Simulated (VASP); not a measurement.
# BP (P6_3mc) in VASP: relaxation of shape and atoms at fixed volume with PBE

Aim: the relaxation of shape and atoms at fixed volume of BP with PBE.

Program: VASP 6.6.1. These are calculated values, not measurements. Logs are shortened: lines on timing, memory, paths and dates and some standing lists are left out, and cuts for length are marked.

### Step 1. The crystal as given

Symmetry: P6_3mc, No. 186, hexagonal system. The conventional cell has a = 3.134 Å, b = 3.134 Å, c = 5.199 Å, α = 90.00°, β = 90.00°, γ = 120.00°. Around B (site symmetry 3m) lie 4 P at 1.92 to 1.94 Å. Around P (site symmetry 3m) lie 4 B at 1.92 to 1.94 Å.

Measurements of this composition are mostly on another form, of space group No. 216.

### Step 2. Relaxation of shape and atoms at fixed volume, PBE

The input, INCAR:

```
ALGO = Fast ; EDIFF = 1E-6
EDIFFG = -0.01 ; ENCUT = 600
GGA = PE ; IBRION = 2
ISIF = 4 ; ISMEAR = 0
LASPH = T ; LCHARG = F
LREAL = F ; LWAVE = F
NELM = 100 ; NSW = 50
PREC = Accurate ; SIGMA = 0.02
```

The input, KPOINTS:

```
k-points
0
Gamma
  12 12 6
```

The input, POSCAR:

```
BP
1.0
    3.1340622651      0.0000000000      0.0000000000
   -1.5670311325      2.7141775386      0.0000000000
    0.0000000000      0.0000000000      5.1985085186
B P
2 2
Direct
    0.6666666667      0.3333333333      0.5004821994
    0.3333333333      0.6666666667      0.0004821994
    0.6666666667      0.3333333333      0.8745178006
    0.3333333333      0.6666666667      0.3745178006
```

Potentials or basis: VASP PAW PBE potentials, release 64 (B, P).

The run is started by

```
$ cat potpaw_PBE.64/B/POTCAR potpaw_PBE.64/P/POTCAR > POTCAR
$ mpirun -np 1 vasp_std > vasp.out
```

OUTCAR:

```text
EDIFF = 1E-6
   EDIFFG = -0.01
   ENCUT = 600
   GGA = PE
   IBRION = 2
   ISIF = 4
   ISMEAR = 0
   LASPH = T
   LREAL = F
   NELM = 100
   NSW = 50
   PREC = Accurate

 ion  position               nearest neighbor table
   1  0.667  0.333  0.500-   4 1.92   4 1.92   4 1.92   3 1.94
   2  0.333  0.667  0.000-   3 1.92   3 1.92   3 1.92   4 1.94
   3  0.667  0.333  0.875-   2 1.92   2 1.92   2 1.92   1 1.94
   4  0.333  0.667  0.375-   1 1.92   1 1.92   1 1.92   2 1.94

  LATTYP: Found a hexagonal cell.
 ALAT       =     3.1340622651
 C/A-ratio  =     1.6587125841

  Lattice vectors:

 A1 = (   3.1340622651,   0.0000000000,   0.0000000000)
 A2 = (  -1.5670311325,   2.7141775386,   0.0000000000)
 A3 = (   0.0000000000,   0.0000000000,   5.1985085186)

Analysis of symmetry for initial positions (statically):
=====================================================================
 Subroutine PRICEL returns:
 Original cell was already a primitive cell.

 Routine SETGRP: Setting up the symmetry group for a
 hexagonal supercell.

 Subroutine GETGRP returns: Found 12 space group operations
 (whereof  6 operations were pure point group operations)
 out of a pool of 24 trial point group operations.

The static configuration has the point symmetry C_3v.
 The point group associated with its full space group is C_6v.

Analysis of symmetry for dynamics (positions and initial velocities):
=====================================================================
 Subroutine PRICEL returns:
 Original cell was already a primitive cell.

 Routine SETGRP: Setting up the symmetry group for a
 hexagonal supercell.

 Subroutine GETGRP returns: Found 12 space group operations
 (whereof  6 operations were pure point group operations)
 out of a pool of 24 trial point group operations.

The dynamic configuration has the point symmetry C_3v.
 The point group associated with its full space group is C_6v.

 Subroutine INISYM returns: Found 12 space group operations
 (whereof  6 operations are pure point group operations),
 and found     1 'primitive' translations

----------------------------------------------------------------------------------------

                                     Primitive cell

  volume of cell :      44.2206

  direct lattice vectors                    reciprocal lattice vectors
     3.134062265  0.000000000  0.000000000     0.319074707  0.184217868  0.000000000
    -1.567031132  2.714177539  0.000000000     0.000000000  0.368435736  0.000000000
     0.000000000  0.000000000  5.198508519     0.000000000  0.000000000  0.192362866

  length of vectors
[... 111 lines left out ...]
   GGA     = PE    functional components
   LHFCALC =     F    Hartree Fock is set to
   AEXX    =    0.0000 exact exchange contribution
   IVDW    =     0    specifies the selected vdW correction
   LEPSILON=     F    determine dielectric tensor
   LRPA    =     F    only Hartree local field effects (RPA)
 conjugate gradient relaxation of ions
 non-spin polarized calculation
 RMM-DIIS sequential band-by-band and
 Gauss-broadening in eV      SIGMA  =   0.02
  energy-cutoff  :      600.00
  volume of cell :       44.22
 maximum number of plane-waves:      1497
 NGX is ok and might be reduce to    28
   NGX = 13   NGY = 13   NGZ = 21

--------------------------------------- Ionic step        1  -------------------------------------------

 number of electron      15.9999999 magnetization

 Free energy of the ion-electron system (eV)
  ---------------------------------------------------
  ext. energy  EPLUGINS =         0.00000000
  ---------------------------------------------------
  free energy    TOTEN  =       -25.73031286 eV

  energy without entropy =      -25.73031286  energy(sigma->0) =      -25.73031286

------------------------ aborting loop because EDIFF is reached ----------------------------------------

  FORCE on cell =-STRESS in cart. coord.  units (eV):
  Direction    XX          YY          ZZ          XY          YZ          ZX
  --------------------------------------------------------------------------------------
  -------------------------------------------------------------------------------------
  Total        3.0337096      3.0337096      3.0614253      0.0000000      0.0000000      0.0000000
  in kB      109.9157556    109.9157556    110.9199373      0.0000000      0.0000000      0.0000000
  external PRESSURE =     110.2504829 kB  Pullay stress =       0.0000000 kB
[... 63 lines left out ...]
--------------------------------------- Ionic step        3  -------------------------------------------

 number of electron      15.9999999 magnetization

 Free energy of the ion-electron system (eV)
  ---------------------------------------------------
  ext. energy  EPLUGINS =         0.00000000
  ---------------------------------------------------
  free energy    TOTEN  =       -25.73035147 eV

  energy without entropy =      -25.73035147  energy(sigma->0) =      -25.73035147

 E-fermi :   8.5266     XC(G=0): -11.1427

 val. band max:        8.4404681758   @ k =   0.0000   0.0000   0.0000
 cond. band min:       9.2109513749   @ k =   0.3333   0.3333   0.0000
 fundamental gap:      0.7704831990
 Fermi energy:         8.5266320336

 k-point     1 :       0.0000    0.0000    0.0000
  band No.  band energies     occupation
      1      -7.8785      2.00000
      2      -4.4405      2.00000
      3      -1.3668      2.00000
      4       6.2148      2.00000
      5       6.2148      2.00000
      6       7.9375      2.00000
      7       8.4405      2.00000
      8       8.4405      2.00000
      9      11.1877      0.00000
     10      11.1877      0.00000
     11      11.7030      0.00000
     12      11.9127      0.00000
[... 331 lines left out ...]
 k-point    24 :       0.3333    0.0000    0.1667
  band No.  band energies     occupation
      1      -5.9360      2.00000
      2      -3.3530      2.00000
      3      -0.0165      2.00000
      4       1.5249      2.00000
      5       2.7266      2.00000
      6       4.3871      2.00000
      7       5.7273      2.00000
      8       6.4154      2.00000
      9       9.9866      0.00000
     10      11.8882      0.00000
     11      12.4489      0.00000
     12      13.4584      0.00000

 [... further k-points ...]

------------------------ aborting loop because EDIFF is reached ----------------------------------------

  FORCE on cell =-STRESS in cart. coord.  units (eV):
  Direction    XX          YY          ZZ          XY          YZ          ZX
  --------------------------------------------------------------------------------------
  -------------------------------------------------------------------------------------
  Total        3.0315712      3.0315712      3.0572379      0.0000000      0.0000000     -0.0000000
  in kB      109.8382791    109.8382791    110.7682235      0.0000000      0.0000000     -0.0000000
  external PRESSURE =     110.1482606 kB  Pullay stress =       0.0000000 kB
[... 19 lines left out ...]
  FREE ENERGIE OF THE ION-ELECTRON SYSTEM (eV)
  ---------------------------------------------------
  free  energy   TOTEN  =       -25.7303514732 eV

  energy  without entropy=      -25.7303514732  energy(sigma->0) =      -25.73035147

 reached required accuracy - stopping structural energy minimisation
```

CONTCAR:

```text
BP
   1.00000000000000
     3.1337740963591125    0.0000000000017434    0.0000000000000000
    -1.5668870481280508    2.7139279771478098    0.0000000000000000
     0.0000000000000000    0.0000000000000000    5.1994646287015804
  B               P
     2     2
Direct
     0.6666666667000030    0.3333333332999970    0.5006078147773286
     0.3333333332999970    0.6666666667000030    0.0006078147773287
     0.6666666667000030    0.3333333332999970    0.8743921852226714
     0.3333333332999970    0.6666666667000030    0.3743921852226714

  0.00000000E+00  0.00000000E+00  0.00000000E+00
  0.00000000E+00  0.00000000E+00  0.00000000E+00
  0.00000000E+00  0.00000000E+00  0.00000000E+00
  0.00000000E+00  0.00000000E+00  0.00000000E+00
```

Wall time 40 s (1 thread of Intel Xeon 6975P-C (Granite Rapids), shared host); peak memory 0.2 GiB.

What came out:

| Item | Value |
| --- | --- |
| Free energy | -25.7304 eV |
| Energy gained by relaxing | 0.0 meV/atom |
| Ionic steps | 3 |
| Pressure after relaxing | 11.0 GPa |
| Largest force after relaxing | 0.007 eV/Å |
| Band gap on the k mesh | 0.77 eV, indirect (least direct gap 2.75 eV) |

Forces in eV/Å, atoms in the order of the input:
```
B    0.000  0.000 -0.007
B    0.000  0.000 -0.007
P    0.000  0.000  0.007
P    0.000  0.000  0.007
```

Final structure:
```
B P
1.0
     3.13377    0.00000    0.00000
    -1.56689    2.71393    0.00000
     0.00000    0.00000    5.19946
B P
2 2
Direct
  0.66667 0.33333 0.50061
  0.33333 0.66667 0.00061
  0.66667 0.33333 0.87439
  0.33333 0.66667 0.37439
```

A k mesh can miss the band edges. PBE gaps usually lie below the measured ones, often by a third to a half.
